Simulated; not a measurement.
A relaxation computed with an electronic-structure code, from input to last step.

```yaml
crystal:
  lattice:
    - [4.6967320623, 0.0, 0.0]
    - [0.0, 4.27080391, 0.0]
    - [-2.0292980619, 0.0, 8.7693030101]
  atoms:
    - { symbol: Ca, position: [0.40928765, 0.25, 0.28778246] }
    - { symbol: Ca, position: [0.59071235, 0.75, 0.71221754] }
    - { symbol: Sb, position: [0.80039167, 0.25, 0.01947314] }
    - { symbol: Sb, position: [0.19960833, 0.75, 0.98052686] }
    - { symbol: Sb, position: [0.0499896, 0.25, 0.61697171] }
    - { symbol: Sb, position: [0.9500104, 0.75, 0.38302829] }
basis:
  ecutwfc: 500
kpoints:
  mp_grid: { grid: [8, 8, 4] }
hamiltonian:
  xc: r2scan
scf:
  occupations: { method: gaussian, width: 0.1 }
output:
  forces: true
  stress: true
  eigenvalues: true
  write_density: true
  write_potential: true
  elf: true
  volumetric_format: npy
relax:
  adjacent_minimum: "off"
  f_tol: 0.005
  max_steps: 80
  cell: { stress_tol: 0.05 }
```

```bash
dft run input.yaml --threads 2 --pin off --max-ram 5120MiB --backend cpu --events-out ev --progress --plain --runs-dir out
```

Method: DFT r2SCAN, scalar-relativistic, plane waves, PAW.

Of 14 frames 9 are shown, positions in Å and forces in eV/Å; the SCF threshold varies from step to step. Steps run on the plane waves of an earlier cell, with a Pulay correction in the pressure. The basis is chosen afresh for the last frame, the zero of the energies, and at times for earlier ones too; energy and pressure can step there, also at an unchanged geometry. Where two frames share a geometry here, they differ by under 2 meV/atom and 0.3 GPa. The mark taken_back stands on steps that the optimiser undid.

```xyz
6
Lattice="4.6967 0.0000 0.0000 0.0000 4.2708 0.0000 -2.0293 0.0000 8.7693" Properties=species:S:1:pos:R:3:forces:R:3 pbc="T T T" step=1 free_energy_over_end_meV_per_atom=3.83 pressure_GPa=-0.25
Ca    1.3383    1.0677    2.5237    0.0043    0.0000   -0.0030
Ca    1.3291    3.2031    6.2457   -0.0043    0.0000    0.0030
Sb    3.7197    1.0677    0.1708   -0.0576    0.0000   -0.0242
Sb   -1.0523    3.2031    8.5985    0.0576    0.0000    0.0242
Sb   -1.0172    1.0677    5.4104   -0.0049    0.0000   -0.0677
Sb    3.6847    3.2031    3.3589    0.0049    0.0000    0.0677
6
Lattice="4.6922 0.0000 -0.0070 0.0000 4.2471 0.0000 -2.0404 0.0000 8.7691" Properties=species:S:1:pos:R:3:forces:R:3 pbc="T T T" step=2 free_energy_over_end_meV_per_atom=3.30 pressure_GPa=0.07
Ca    1.3324    1.0618    2.5207    0.0020    0.0000   -0.0300
Ca    1.3195    3.1854    6.2415   -0.0020    0.0000    0.0300
Sb    3.7033    1.0618    0.1592   -0.0357    0.0000   -0.0303
Sb   -1.0514    3.1854    8.6029    0.0357    0.0000    0.0303
Sb   -1.0255    1.0618    5.3992   -0.0022    0.0000    0.0570
Sb    3.6773    3.1854    3.3630    0.0022    0.0000   -0.0570
6
Lattice="4.6922 0.0000 -0.0222 0.0000 4.2318 0.0000 -2.0688 0.0000 8.7998" Properties=species:S:1:pos:R:3:forces:R:3 pbc="T T T" step=4 free_energy_over_end_meV_per_atom=2.94 pressure_GPa=0.02
Ca    1.3247    1.0579    2.5069    0.0065    0.0000    0.0024
Ca    1.2987    3.1738    6.2707   -0.0065    0.0000   -0.0024
Sb    3.6869    1.0579    0.1315    0.0014    0.0000    0.0025
Sb   -1.0635    3.1738    8.6461   -0.0014    0.0000   -0.0025
Sb   -1.0478    1.0579    5.4202   -0.0062    0.0000   -0.0026
Sb    3.6712    3.1738    3.3574    0.0062    0.0000    0.0026
6
Lattice="4.6910 0.0000 -0.0333 0.0000 4.2330 0.0000 -2.0890 0.0000 8.8117" Properties=species:S:1:pos:R:3:forces:R:3 pbc="T T T" step=5 free_energy_over_end_meV_per_atom=2.86 pressure_GPa=0.00
Ca    1.3260    1.0582    2.5058    0.0072    0.0000   -0.0006
Ca    1.2760    3.1747    6.2726   -0.0072    0.0000    0.0006
Sb    3.6867    1.0582    0.1239   -0.0009    0.0000   -0.0017
Sb   -1.0847    3.1747    8.6545    0.0009    0.0000    0.0017
Sb   -1.0682    1.0582    5.4253   -0.0160    0.0000    0.0048
Sb    3.6703    3.1747    3.3531    0.0160    0.0000   -0.0048
6
Lattice="4.6979 0.0000 -0.0562 0.0000 4.2309 0.0000 -2.1348 0.0000 8.8296" Properties=species:S:1:pos:R:3:forces:R:3 pbc="T T T" step=7 free_energy_over_end_meV_per_atom=2.38 pressure_GPa=-0.04
Ca    1.3627    1.0577    2.4987   -0.0200    0.0000   -0.0062
Ca    1.2004    3.1732    6.2747    0.0200    0.0000    0.0062
Sb    3.6947    1.0577    0.1075    0.0288    0.0000   -0.0004
Sb   -1.1316    3.1732    8.6658   -0.0288    0.0000    0.0004
Sb   -1.1387    1.0577    5.4315   -0.0449    0.0000    0.0232
Sb    3.7018    3.1732    3.3419    0.0449    0.0000   -0.0232
6
Lattice="4.7044 0.0000 -0.0911 0.0000 4.2240 0.0000 -2.2028 0.0000 8.8520" Properties=species:S:1:pos:R:3:forces:R:3 pbc="T T T" step=8 free_energy_over_end_meV_per_atom=1.58 pressure_GPa=0.02
Ca    1.3638    1.0560    2.4818    0.0352    0.0000    0.0205
Ca    1.1378    3.1680    6.2791   -0.0352    0.0000   -0.0205
Sb    3.7040    1.0560    0.0843    0.0132    0.0000   -0.0123
Sb   -1.2024    3.1680    8.6766   -0.0132    0.0000    0.0123
Sb   -1.2125    1.0560    5.4408   -0.0255    0.0000    0.0119
Sb    3.7141    3.1680    3.3201    0.0255    0.0000   -0.0119
6
Lattice="4.7451 0.0000 -0.1346 0.0000 4.2090 0.0000 -2.3015 0.0000 8.8748" Properties=species:S:1:pos:R:3:forces:R:3 pbc="T T T" step=10 free_energy_over_end_meV_per_atom=0.15 pressure_GPa=-0.05
Ca    1.4268    1.0522    2.4562   -0.0092    0.0000    0.0100
Ca    1.0168    3.1567    6.2840    0.0092    0.0000   -0.0100
Sb    3.7493    1.0522    0.0524    0.0242    0.0000   -0.0015
Sb   -1.3056    3.1567    8.6878   -0.0242    0.0000    0.0015
Sb   -1.3342    1.0522    5.4448   -0.0194    0.0000    0.0107
Sb    3.7779    3.1567    3.2955    0.0194    0.0000   -0.0107
6
Lattice="4.7752 0.0000 -0.1917 0.0000 4.1738 0.0000 -2.4212 0.0000 8.9115" Properties=species:S:1:pos:R:3:forces:R:3 pbc="T T T" step=11 free_energy_over_end_meV_per_atom=4.01 pressure_GPa=0.24 taken_back
Ca    1.4199    1.0435    2.4206    0.2152    0.0000    0.0359
Ca    0.9341    3.1304    6.2992   -0.2152    0.0000   -0.0359
Sb    3.7918    1.0435    0.0262   -0.1078    0.0000   -0.0586
Sb   -1.4378    3.1304    8.6936    0.1078    0.0000    0.0586
Sb   -1.4813    1.0435    5.4577    0.3132    0.0000   -0.0660
Sb    3.8353    3.1304    3.2621   -0.3132    0.0000    0.0660
6
Lattice="4.7527 0.0000 -0.1484 0.0000 4.1972 0.0000 -2.3307 0.0000 8.8991" Properties=species:S:1:pos:R:3:forces:R:3 pbc="T T T" step=14 free_energy_over_end_meV_per_atom=0.00 pressure_GPa=-0.01
Ca    1.4305    1.0493    2.4536    0.0026    0.0000    0.0006
Ca    0.9915    3.1479    6.2971   -0.0026    0.0000   -0.0006
Sb    3.7586    1.0493    0.0432    0.0009    0.0000   -0.0030
Sb   -1.3365    3.1479    8.7075   -0.0009    0.0000    0.0030
Sb   -1.3630    1.0493    5.4568    0.0018    0.0000    0.0010
Sb    3.7851    3.1479    3.2938   -0.0018    0.0000   -0.0010
```

It took 23 min on 2 threads of AMD EPYC (Zen 3), with other jobs on the host, peak memory 1.2 GiB.